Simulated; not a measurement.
# PbSe: a single-point run

Wanted: a converged single-point run for PbSe, and a check of what comes out. The structure is shown as the input types it.

Computed with an electronic-structure code (density functional or hybrid calculation with the settings of its input, plane waves (as first typed), unless a step's input says otherwise).

1 further run of the same task is left out (it didn't finish). Runs told in other sessions of the task aren't counted.

### 1 Starting point

Symmetry: Cm, No. 8, monoclinic system. The conventional cell has a = 7.520 Å, b = 4.344 Å, c = 4.342 Å, α = 90.00°, β = 125.24°, γ = 90.00°. Around Pb (site symmetry m) lie 6 Se at 3.06 to 3.08 Å. Se (site symmetry m) is surrounded by 6 Pb at 3.06 to 3.08 Å.

The space group Cm holds at a tolerance of 0.01 Å; at 0.001 Å the coordinates give P1. Cell or atoms stand a little off a more symmetric structure (Fm-3m at a tolerance of 0.3 Å), so results at this geometry aren't those of that ideal crystal.

Structure file:

```cif
data_structure
_symmetry_space_group_name_H-M 'P 1'
_symmetry_Int_Tables_number 1
_cell_length_a 4.3430
_cell_length_b 4.3426
_cell_length_c 7.5253
_cell_angle_alpha 125.291
_cell_angle_beta 89.999
_cell_angle_gamma 90.002
_cell_volume 115.85
loop_
_atom_site_label
_atom_site_type_symbol
_atom_site_fract_x
_atom_site_fract_y
_atom_site_fract_z
_atom_site_occupancy
Pb1 Pb 0.74184 0.01043 0.74981 1
Pb2 Pb 0.24185 0.01053 0.24990 1
Se1 Se 0.24308 0.50752 0.74911 1
Se2 Se 0.74308 0.50762 0.24921 1
```

### 2 Running it

Contents of input.yaml:

```yaml
crystal:
  lattice:
    - [4.3118469501, 0.0361350205, 0.5182722355]
    - [0.0262134242, 4.3112897383, -0.5201241701]
    - [-0.7601738547, -3.5813327021, 6.5746399759]
  atoms:
    - { symbol: Pb, position: [0.7418367077, 1.0104324458, 0.7498052709] }
    - { symbol: Pb, position: [0.2418471651, 0.0105315389, 0.2498952974] }
    - { symbol: Se, position: [0.2430843889, 0.5075195369, 0.7491070125] }
    - { symbol: Se, position: [0.7430767383, 0.5076244784, 0.2492144192] }
kpoints:
  mp_grid: { grid: [4, 6, 4] }
hamiltonian:
  xc: pbe
scf:
  occupations: { method: fixed }
  n_extra_bands: 5
  max_iter: 96
output:
  forces: true
  stress: true
  eigenvalues: true
basis:
  ecutwfc: 120
```

Launch:

```console
dft run input.yaml --threads 4 --pin off --max-ram 4608MiB --backend cpu --events-out ev --progress --plain --runs-dir out
```

**Question.** How will this run end, and is anything wrong with its input?

The run converged and reported no error, with warnings (cutoff below recommended). It gives a pressure of -18 GPa, which is large.

Look at the input: basis.ecutwfc is 120. The basis cutoff is far too low: the plane waves can't represent the orbitals near the cores. The potentials' recommended cutoff is 420 eV.

The test: delete basis.ecutwfc (the default then holds).

Run times: of two timed runs behind this (inputs of 4 atoms), the shorter took 2.4 s of wall time and the longer 8 s, on 4 threads of Arm Neoverse N1. For example: PBE single point, 8 s. The hosts were shared, so the times are rough. The program was a development build.
